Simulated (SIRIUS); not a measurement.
**InHg in SIRIUS: convergence with wave cutoff**

Crystal: InHg.

```xyz
2
Lattice="1.7960 1.0369 4.3573 -1.7960 1.0369 4.3573 0.0000 -2.0738 4.3573" Properties=species:S:1:pos:R:3 pbc="T T T"
Hg    0.0000    0.0000    0.0000
In    0.0000    0.0000    6.5360
```

| Property | Result |
| --- | --- |
| Program | SIRIUS 7.10.0 |
| Task | single point |
| Functional | PBEsol |
| Potentials or basis | GBRV 1.5 PBEsol (ultrasoft) |
| Cutoff | 139 eV |
| Density cutoff | 1361 eV |
| k mesh | 6 × 6 × 6 |
| Occupations | cold, width 0.05 eV |
| Spin | no spin polarisation |

These are the settings of the first run; the series varies wave cutoff, with any setting tied to it.

Hardware: 1 thread of Arm Neoverse V1, with other jobs on the host.

```tsv
wave cutoff	energy less the tightest run (meV/atom)	pressure (GPa)	SCF cycles	CPU time (s)	peak memory (GiB)
139.3 eV	130474.88	-1568.51	20	14	0.15
200.6 eV	33872.90	-726.42	22	16	0.19
273.1 eV	5617.57	-173.71	19	23	0.23
356.7 eV	529.10	-25.85	20	23	0.29
451.4 eV	67.25	-0.42	20	42	0.38
557.3 eV	53.85	-0.70	20	56	0.47
737 eV	30.61	-0.11	20	89	0.64
941.8 eV	0.00	-0.84	20	130	0.88
```

Not settled before the last step: the energy (to 1 meV/atom), the pressure (to 0.1 GPa). The tightest run that finished is the yardstick and may itself not be fully converged.

Spin-orbit coupling is left out, which matters for the levels of Hg.
